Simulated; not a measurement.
# AgI: stress in a strained cell

Aim: deform AgI (zz strain of -1 %) and compute stress, forces and field gradients with LAPW, PAW and all-electron datasets made for the crystal.

Method: DFT PBEsol, scalar-relativistic.

### 1 The system as given

It takes space group P4/nmm (No. 129, tetragonal). Conventional cell: a = 4.580 Å, b = 4.580 Å, c = 6.000 Å, α = 90.00°, β = 90.00°, γ = 90.00°. Ag (site symmetry -4m2) has 4 I at 2.91 Å and 4 Ag at 3.24 Å as nearest neighbours. I (site symmetry 4mm) has 4 Ag at 2.91 Å as nearest neighbours.

Structure file:

```
CELL_PARAMETERS angstrom
4.58000 0.00000 0.00000
0.00000 4.58000 0.00000
0.00000 0.00000 6.00000
ATOMIC_POSITIONS crystal
Ag 0.00000 0.00000 0.00000
Ag 0.50000 0.50000 0.00000
I 0.50000 0.00000 0.30000
I 0.00000 0.50000 0.70000
```

Atoms are numbered in the order of the input: Ag1, Ag2, I3, I4.

### 2 After the deformation

Space group P4/nmm before, P4/nmm after.

### 3 LAPW, all electrons

input.yaml

```yaml
crystal:
  lattice:
    - [4.58, 0.0, 0.0]
    - [0.0, 4.58, 0.0]
    - [0.0, 0.0, 5.94]
  atoms:
    - { symbol: Ag, position: [0.0, 0.0, 0.0] }
    - { symbol: Ag, position: [0.5, 0.5, 0.0] }
    - { symbol: I, position: [0.5, 0.0, 0.3] }
    - { symbol: I, position: [0.0, 0.5, 0.7] }
kpoints:
  mp_grid: { grid: [5, 5, 4] }
  band_path:
    path:
      - [0.0, 0.0, 0.0]
      - [0.0, 0.5, 0.0]
      - [0.5, 0.5, 0.0]
      - [0.0, 0.0, 0.0]
      - [0.0, 0.0, 0.5]
      - [0.0, 0.5, 0.5]
      - [0.5, 0.5, 0.5]
      - [0.0, 0.0, 0.5]
      - [0.0, 0.5, 0.0]
    npoints: 5
scf:
  occupations: { method: fermi_dirac, width: 0.01 }
hamiltonian:
  xc: pbesol
  pseudopotentials: { kind: all_electron, lapw: { basis_error: 0.001 } }
output:
  forces: true
  stress: true
  eigenvalues: true
```

Started as:

```sh
$ dft run input.yaml --threads 1 --pin off --max-ram 6144MiB --backend cpu --events-out ev --progress --plain --runs-dir out
```

The program printed:

```text
LAPW: plane waves up to 7.765 Å⁻¹, error target 1.0e-3 eV per atom; small_component_spin mean_spin; Ag in spheres of 1.473 Å, 19 of its electrons in bands, Dirac shells []; I in spheres of 1.429 Å, 25 of its electrons in bands, Dirac shells []
Engine: dft
Pseudopotentials: kind: all_electron
Pseudopotential: Ag, LAPW, valence charge 19, Koelling and Harmon's equation, gaussian nucleus
Pseudopotential: I, LAPW, valence charge 25, Koelling and Harmon's equation, gaussian nucleus
Functional definition: PBEsol
  exchange = pbesol_x
  correlation = pbesol_c
Crystal: 4 atoms, lattice volume = 124.600 Å³
Basis set: ecut = 229.75162825245647 eV, 1011 PW (Γ), exchange–correlation at level 2
Bands: 53, of which v1, the nominal top of the filled ones, is band 44 counted from 1 (43 counted from 0)
Symmetry: 16 space group operations
Space group: P4/nmm (ITA 129), of the structure as read, at distance tolerance 5.0e-5 Å
k-points: 18 of 100
Non-local potential: Ag, projectors of the file, none
Non-local potential: I, projectors of the file, none
Initial density: superposition of atomic densities (chi_scale 0.1, normalization cell, long waves kept (reshape's long-wave potential 0.09 eV rms))
Initial wavefunctions: plane waves of lowest kinetic energy (no species holds an atomic orbital)
Functional: x = pbesol(κ = 0.804, μ = 0.12345679012345678), c = pbesol(β = 0.046)
iter 1 solved again at ethr=3.01e-4 eV; its pass at ethr=1.00e-1 eV (dr2=2.65e-1 eV) is discarded
SCF iter   1: F=—  HF=-676299.536744 eV  |F-HF|=—  |Δ(HF+E_count)|=         —  Δρ=1.09e-2  dr2=2.67e-1  ethr=3.01e-4  ⟨swp⟩=3.0  Hψ=6225  notcnv=0
preconditioner: auto → Resta (q_TF=auto, 2.575 Å⁻¹)  ε∞=5.2  [insulator: Δε(μ)=1.038 eV  Ē_g=9.703 eV  σ=0.010 eV  W_gap=1.00  n_scr=36 (ndim 8)  ℏωp=20.0 eV  f_vac=0.183  D(μ)=0.00/eV (n_scr^D=0)  ε∞_Penn≈5.2]
SCF iter   2: F=—  HF=-676299.348448 eV  |F-HF|=—  |Δ(HF+E_count)|=   1.88e-1  Δρ=4.39e-3  dr2=4.49e-2  ethr=3.01e-4  ⟨swp⟩=3.0  Hψ=3162  notcnv=0
SCF iter   3: F=—  HF=-676299.298863 eV  |F-HF|=—  |Δ(HF+E_count)|=   4.96e-2  Δρ=4.00e-3  dr2=3.10e-2  ethr=5.10e-5  ⟨swp⟩=2.9  Hψ=2967  notcnv=0
SCF iter   4: F=—  HF=-676299.292733 eV  |F-HF|=—  |Δ(HF+E_count)|=         —  Δρ=1.18e-3  dr2=3.16e-3  ethr=3.53e-5  ⟨swp⟩=2.0  Hψ=2934  notcnv=0
the basis was enlarged: its passes take 68.4 KiB over the memory plan, 1 of 1 planned eigensolver slots
iter 5 solved again at ethr=1.67e-7 eV; its pass at ethr=3.60e-6 eV (dr2=1.47e-4 eV) is discarded
SCF iter   5: F=—  HF=-676299.292797 eV  |F-HF|=—  |Δ(HF+E_count)|=   6.36e-5  Δρ=2.38e-4  dr2=1.47e-4  ethr=1.67e-7  ⟨swp⟩=2.0  Hψ=4843  notcnv=0
SCF iter   6: F=—  HF=-676299.292836 eV  |F-HF|=—  |Δ(HF+E_count)|=   3.92e-5  Δρ=1.02e-4  dr2=2.29e-5  ethr=1.67e-7  ⟨swp⟩=2.2  Hψ=2776  notcnv=0
SCF iter   7: F=—  HF=-676299.292846 eV  |F-HF|=—  |Δ(HF+E_count)|=   1.00e-5  Δρ=3.64e-5  dr2=3.57e-6  ethr=2.60e-8  ⟨swp⟩=3.0  Hψ=2804  notcnv=0
SCF iter   8: F=—  HF=-676299.292851 eV  |F-HF|=—  |Δ(HF+E_count)|=   4.68e-6  Δρ=1.20e-5  dr2=4.84e-7  ethr=4.05e-9  ⟨swp⟩=3.0  Hψ=2914  notcnv=0
SCF iter   9: F=-676299.292851 eV  HF=-676299.292851 eV  |F-HF|=5.94e-9  |Δ(HF+E_count)|=   5.08e-7  Δρ=4.96e-6  dr2=6.52e-8  ethr=5.50e-10  ⟨swp⟩=3.0  Hψ=2907  notcnv=0
SCF 1 converged in 9 iterations: F = -676299.292851 eV  dr2 = 6.52e-8
NSCF: frozen V_eff on 41 k-points
SCF converged after 9 iterations
Free energy (F): -676299.292851 eV
Harris-Foulkes:  -676299.292851 eV  (|F-HF|=5.94e-9)
Internal energy: -676299.292851 eV  (E = F + TS)
E sigma→0 (E₀):  -676299.292851 eV
Fermi energy:    9.863063 eV
--- Per-component energies (eV) ---
  E_band       = -3392.370538
  E_kinetic    = 712008.940116
  E_xc         = -17711.811910
  E_electrostatic = -1370596.421057  (all electrons and nuclei)
  E_smearing   = -0.000000  (= −TS)
  E_closure    = 0.000000  (closes the sum)
  E_atoms      = -676288.522541  (free atoms, spherical and without spin; not in F)
  Σ components = -676299.292851   (vs F -676299.292851, Δ=0.00e0)
  Basis errors (estimates in eV, not in F): energy 4.2e-4 per atom: plane waves 3.9e-4 (2.2e-4 summed), levels above the bands 0.0e0, relativity 1.4e-8, radial functions 3.1e-5, core shells 2.8e-7; eigenvalues (radial functions only) 1.2e-6; not estimated: angular momenta, meshes, grids; target (lapw.basis_error) 1.0e-3; muffin-tin radii Ag 1.473 Å, I 1.429 Å
--- Forces (eV/Å), atoms counted from 1 ---
  atom   1  Ag    -0.00000000     0.00000000     0.00000000
  atom   2  Ag     0.00000000     0.00000000    -0.00000000
  atom   3  I      0.00000000     0.00000000    -0.40080757
  atom   4  I     -0.00000000     0.00000000     0.40080757
  max |Σ_I F_I| component: 5.55e-17 eV/Å
--- Stress (GPa, compression-positive) ---
       -2.144826       0.000000      -0.000000
        0.000000      -2.144826       0.000000
       -0.000000       0.000000      -1.392220
  P = ⅓ Tr σ = -1.8940 GPa (-18.940 kbar)
--- Band table (eV; the first three rows and the last of 18) ---
  k-point 0: bands = ["-165.4473", "-165.4473", "-112.5296", "-112.5296", "-112.5009", "-112.5009", "-112.5009", "-112.5009", "-81.3041", "-81.3021", "-44.8544", "-44.8544", "-44.8346", "-44.8346", "-44.8312", "-44.8277", "-35.4345", "-35.4342", "-35.4287", "-35.4287", "-35.4280", "-35.4280", "-35.4046", "-35.4041", "-35.4029", "-35.4022", "-3.5728", "-2.9186", "4.4762", "5.0810", "5.1097", "5.1097", "5.3244", "5.7608", "5.7608", "6.3466", "6.5756", "6.6200", "7.0027", "7.3376", "7.3376", "8.4942", "9.2708", "9.2708", "10.4484", "12.5105", "13.2447", "14.4797", "14.4797", "15.4633", "18.1086", "18.5176", "18.9631"]
  k-point 1: bands = ["-165.4473", "-165.4473", "-112.5296", "-112.5296", "-112.5009", "-112.5009", "-112.5009", "-112.5009", "-81.3041", "-81.3021", "-44.8544", "-44.8544", "-44.8346", "-44.8346", "-44.8312", "-44.8277", "-35.4345", "-35.4342", "-35.4287", "-35.4287", "-35.4280", "-35.4280", "-35.4046", "-35.4042", "-35.4029", "-35.4022", "-3.4944", "-3.0063", "4.5180", "4.9791", "5.0181", "5.0181", "5.3248", "5.8416", "5.8416", "6.3605", "6.5756", "6.6025", "7.0027", "7.5506", "7.5506", "8.2721", "8.9720", "8.9720", "11.2955", "12.6850", "13.3875", "14.5704", "14.7506", "14.7506", "17.1522", "18.5055", "18.5055"]
  k-point 2: bands = ["-165.4473", "-165.4473", "-112.5296", "-112.5296", "-112.5009", "-112.5009", "-112.5009", "-112.5009", "-81.3041", "-81.3021", "-44.8544", "-44.8544", "-44.8346", "-44.8346", "-44.8312", "-44.8277", "-35.4345", "-35.4342", "-35.4287", "-35.4287", "-35.4279", "-35.4279", "-35.4044", "-35.4043", "-35.4029", "-35.4022", "-3.3652", "-3.1448", "4.6146", "4.8237", "4.9455", "4.9455", "5.3252", "5.8998", "5.8998", "6.3746", "6.5658", "6.5755", "7.0027", "7.9244", "7.9244", "8.1656", "8.5216", "8.5216", "12.5328", "13.0275", "13.1660", "13.7746", "15.0977", "15.0977", "16.0333", "17.6709", "17.6709"]
  k-point 17: bands = ["-165.4473", "-165.4473", "-112.5296", "-112.5296", "-112.5009", "-112.5009", "-112.5009", "-112.5009", "-81.3032", "-81.3030", "-44.8560", "-44.8542", "-44.8350", "-44.8331", "-44.8296", "-44.8293", "-35.4343", "-35.4343", "-35.4288", "-35.4287", "-35.4281", "-35.4281", "-35.4042", "-35.4042", "-35.4026", "-35.4026", "-3.0783", "-3.0538", "4.8452", "5.0383", "5.4036", "5.4056", "5.5841", "5.6123", "5.9312", "5.9597", "6.2891", "6.3796", "6.4223", "6.4793", "6.9583", "7.4814", "7.6348", "8.1142", "13.2560", "13.7380", "13.9674", "14.6463", "16.5583", "16.8841", "16.9589", "17.5806", "18.0691"]
```

Run time: 44 s. Hardware: 1 thread of Intel Xeon Platinum 8488C (Sapphire Rapids), shared host; peak memory 0.45 GiB.

Result: pressure -1.89 GPa; gap 1.18 eV, direct at Γ; largest force 0.401 eV/Å.

### 4 PAW on the default files

input.yaml

```yaml
crystal:
  lattice:
    - [4.58, 0.0, 0.0]
    - [0.0, 4.58, 0.0]
    - [0.0, 0.0, 5.94]
  atoms:
    - { symbol: Ag, position: [0.0, 0.0, 0.0] }
    - { symbol: Ag, position: [0.5, 0.5, 0.0] }
    - { symbol: I, position: [0.5, 0.0, 0.3] }
    - { symbol: I, position: [0.0, 0.5, 0.7] }
kpoints:
  mp_grid: { grid: [5, 5, 4] }
scf:
  occupations: { method: fermi_dirac, width: 0.01 }
hamiltonian:
  xc: pbesol
  pseudopotentials: { kind: paw }
output:
  forces: true
  stress: true
  eigenvalues: true
  efg: { contact_densities: true }
```

Started as:

```sh
$ dft run input.yaml --threads 1 --pin off --max-ram 6144MiB --backend cpu --events-out ev --progress --plain --runs-dir out
```

The program printed:

```text
Ag, I: output.efg is read without spin–orbit coupling, which moves field gradients at and beside such atoms by some per cent and up to a factor of two; PAW files take it under magnetization.noncollinear and magnetization.spin_orbit
[... 1 set-up line as earlier in the session ...]
Pseudopotentials: kind: paw
Pseudopotential: Ag, paw, valence charge 19, recommended cutoff 420 eV (normal)
Pseudopotential: I, paw, valence charge 17, recommended cutoff 420 eV (normal)
[... 3 set-up lines as earlier in the session ...]
Crystal: 4 atoms, lattice volume = 124.600 Å³
Basis set: ecut = 420 eV, 2467 PW (Γ), exchange–correlation on 64×64×80 points (8 copies of the dense FFT grid, shifted against one another)
Bands: 44, of which v1, the nominal top of the filled ones, is band 36 counted from 1 (35 counted from 0)
[... 2 set-up lines as earlier in the session ...]
k-points: 18 of 100
Non-local potential: Ag, projectors of the file, l = 0: 3, l = 1: 2, l = 2: 2, l = 3: 1
Non-local potential: I, projectors of the file, l = 0: 2, l = 1: 2, l = 2: 2, l = 3: 2
PAW form: soft (Blöchl's): semilocal exchange-correlation on the pseudo side does not see the compensation charge
PAW frozen core: Ag, regenerated for the run's functional, and the local potential with it (the file was generated under x = pbe(κ = 0.804, μ = 0.2195149727645171), c = pbe(β = 0.06672455060314922))
PAW frozen core: I, regenerated for the run's functional, and the local potential with it (the file was generated under x = pbe(κ = 0.804, μ = 0.2195149727645171), c = pbe(β = 0.06672455060314922))
PAW one-centre angular grid: Ag, 590 points (default); XC on 64 Gauss nodes
PAW one-centre angular grid: I, 590 points (default); XC on 64 Gauss nodes
Initial density: superposition of atomic densities (neutral atoms: chi_scale 0, normalization atom), corrected by the library's trained network
Initial wavefunctions: pseudopotential atomic-orbital guess
[... 1 set-up line as earlier in the session ...]
SCF iter   1: F=—  HF=-29909.771654 eV  |F-HF|=—  |Δ(HF+E_count)|=         —  Δρ=4.46e-3  dr2=2.51e-2  ethr=1.77e-3  ⟨swp⟩=8.3  Hψ=3484  notcnv=0
preconditioner: auto → Resta (q_TF=auto, 2.490 Å⁻¹)  ε∞=5.3  [insulator: Δε(μ)=1.134 eV  Ē_g=9.619 eV  σ=0.010 eV  W_gap=1.00  n_scr=28 (ndim 8)  ℏωp=20.0 eV  f_vac=0.141  D(μ)=0.00/eV (n_scr^D=0)  ε∞_Penn≈5.3]
SCF iter   2: F=—  HF=-29909.765006 eV  |F-HF|=—  |Δ(HF+E_count)|=   6.65e-3  Δρ=1.49e-3  dr2=4.06e-3  ethr=3.49e-5  ⟨swp⟩=2.3  Hψ=1331  notcnv=0  defer=44
SCF iter   3: F=—  HF=-29909.764328 eV  |F-HF|=—  |Δ(HF+E_count)|=   6.78e-4  Δρ=6.11e-4  dr2=6.31e-4  ethr=5.64e-6  ⟨swp⟩=2.7  Hψ=1162  notcnv=0  defer=26
automatic band count: iteration 3 solves 43 bands in place of 44: the levels show a gap, and the empty bands left out lie too high to hold charge; the band table lists the bands solved (type scf.n_extra_bands for more)
SCF iter   4: F=—  HF=-29909.764336 eV  |F-HF|=—  |Δ(HF+E_count)|=   8.30e-6  Δρ=1.64e-4  dr2=5.47e-5  ethr=8.77e-7  ⟨swp⟩=2.2  Hψ=1143  notcnv=0  defer=26
SCF iter   5: F=—  HF=-29909.764395 eV  |F-HF|=—  |Δ(HF+E_count)|=   5.89e-5  Δρ=5.82e-5  dr2=7.64e-6  ethr=7.60e-8  ⟨swp⟩=2.0  Hψ=1058  notcnv=0  defer=26
SCF iter   6: F=—  HF=-29909.764404 eV  |F-HF|=—  |Δ(HF+E_count)|=   9.43e-6  Δρ=1.43e-5  dr2=3.75e-7  ethr=1.06e-8  ⟨swp⟩=2.0  Hψ=1066  notcnv=0  defer=26
SCF iter   7: F=-29909.764405 eV  HF=-29909.764405 eV  |F-HF|=2.64e-8  |Δ(HF+E_count)|=   8.73e-7  Δρ=4.76e-6  dr2=2.53e-8  ethr=1.39e-10  ⟨swp⟩=10.3  Hψ=3469  notcnv=0
SCF 1 converged in 7 iterations: F = -29909.764405 eV  dr2 = 2.53e-8
SCF converged after 7 iterations
Free energy (F): -29909.764405 eV
Harris-Foulkes:  -29909.764405 eV  (|F-HF|=2.64e-8)
Internal energy: -29909.764405 eV  (E = F + TS)
E sigma→0 (E₀):  -29909.764405 eV
Fermi energy:    8.429169 eV
--- Per-component energies (eV) ---
  E_band       = -1483.741235
  E_kinetic    = 1432.602416
  E_local      = -10810.809412  (includes V_loc(G=0)·N_el)
  E_nonlocal   = -7.742785
  E_hartree    = 5142.736546
  E_xc         = -617.885316
  E_vxc        = -720.484739  (∫ρ·V_xc dr)
  E_paw        = -17146.527758  (= ΣΔE_a)
  E_vpaw       = -1662.785330  (= ΣTr[D̂ρ^β])
  E_aug_tail   = 0.000630  (compensation charges beyond the density's cutoff)
  E_ewald      = -7903.608488
  E_core_change = 1.469762  (= ΣΔE_core)
  E_smearing   = -0.000000  (= −TS)
  E_closure    = -0.000000  (closes the sum)
  Σ components = -29909.764405   (vs F -29909.764405, Δ=0.00e0)
--- Forces (eV/Å), atoms counted from 1 ---
  atom   1  Ag    -0.00000000     0.00000000     0.00000000
  atom   2  Ag     0.00000000     0.00000000    -0.00000000
  atom   3  I      0.00000000     0.00000000    -0.40230222
  atom   4  I      0.00000000     0.00000000     0.40230222
  max |Σ_I F_I| component: 2.71e-19 eV/Å
--- Stress (GPa, compression-positive) ---
       -2.153489       0.000000      -0.000000
        0.000000      -2.153489       0.000000
       -0.000000       0.000000      -1.402784
  P = ⅓ Tr σ = -1.9033 GPa (-19.033 kbar)
--- PAW observables at the nuclei: V_zz in 10²¹ V/m², potentials from the cell's mean, atoms counted from 1 ---
  atom   1  Ag V_zz =    -0.495570   η = 0.0000   by run symmetry: allowed
            electrostatic potential = -7474.815512 V   contact ρ = 946956.224631 e/Å³
  atom   2  Ag V_zz =    -0.495570   η = 0.0000   by run symmetry: allowed
            electrostatic potential = -7474.815512 V   contact ρ = 946956.224631 e/Å³
  atom   3  I  V_zz =   +10.294983   η = 0.0000   by run symmetry: allowed
            electrostatic potential = -8888.628483 V   contact ρ = 1601690.285987 e/Å³
  atom   4  I  V_zz =   +10.294983   η = 0.0000   by run symmetry: allowed
            electrostatic potential = -8888.628483 V   contact ρ = 1601690.285987 e/Å³
--- Band table (eV; the first three rows and the last of 18) ---
  k-point 0: bands = ["-82.7385", "-82.7366", "-46.2900", "-46.2900", "-46.2702", "-46.2702", "-46.2656", "-46.2622", "-36.8735", "-36.8732", "-36.8666", "-36.8666", "-36.8658", "-36.8658", "-36.8395", "-36.8390", "-36.8379", "-36.8371", "-5.0057", "-4.3516", "3.0425", "3.6480", "3.6772", "3.6772", "3.8918", "4.3279", "4.3279", "4.9148", "5.1432", "5.1874", "5.5703", "5.9044", "5.9044", "7.0598", "7.8373", "7.8373", "9.0141", "11.0764", "11.8104", "13.0464", "13.0464", "14.0303", "16.6744"]
  k-point 1: bands = ["-82.7385", "-82.7366", "-46.2900", "-46.2900", "-46.2702", "-46.2702", "-46.2656", "-46.2622", "-36.8735", "-36.8732", "-36.8666", "-36.8666", "-36.8658", "-36.8658", "-36.8394", "-36.8391", "-36.8379", "-36.8372", "-4.9273", "-4.4393", "3.0844", "3.5460", "3.5855", "3.5855", "3.8922", "4.4089", "4.4089", "4.9287", "5.1431", "5.1698", "5.5703", "6.1173", "6.1173", "6.8377", "7.5385", "7.5385", "9.8611", "11.2509", "11.9532", "13.1369", "13.3174", "13.3174", "15.7185"]
  k-point 2: bands = ["-82.7385", "-82.7366", "-46.2900", "-46.2900", "-46.2702", "-46.2702", "-46.2656", "-46.2622", "-36.8735", "-36.8732", "-36.8666", "-36.8666", "-36.8658", "-36.8658", "-36.8393", "-36.8392", "-36.8378", "-36.8372", "-4.7981", "-4.5778", "3.1812", "3.3903", "3.5128", "3.5128", "3.8927", "4.4672", "4.4672", "4.9429", "5.1331", "5.1431", "5.5703", "6.4909", "6.4909", "6.7313", "7.0883", "7.0883", "11.0978", "11.5934", "11.7324", "12.3410", "13.6646", "13.6646", "14.5996"]
  k-point 17: bands = ["-82.7376", "-82.7375", "-46.2916", "-46.2897", "-46.2706", "-46.2687", "-46.2640", "-46.2637", "-36.8733", "-36.8733", "-36.8666", "-36.8666", "-36.8660", "-36.8659", "-36.8390", "-36.8390", "-36.8376", "-36.8375", "-4.5113", "-4.4868", "3.4116", "3.6048", "3.9702", "3.9722", "4.1515", "4.1792", "4.4993", "4.5274", "4.8570", "4.9477", "4.9892", "5.0459", "5.5252", "6.0474", "6.2018", "6.6806", "11.8218", "12.3040", "12.5333", "13.2122", "15.1254", "15.4512", "15.5255"]
```

Wall time 7 s (1 thread of Intel Xeon Platinum 8488C (Sapphire Rapids), shared host); peak memory 0.5 GiB.

Result: pressure -1.90 GPa; gap on the k mesh 1.18 eV; largest force 0.402 eV/Å; Vzz Ag1 -0.50 (η = 0.00), I3 10.29 (η = 0.00) (10²¹ V/m²).

[end of part 1 of 2]
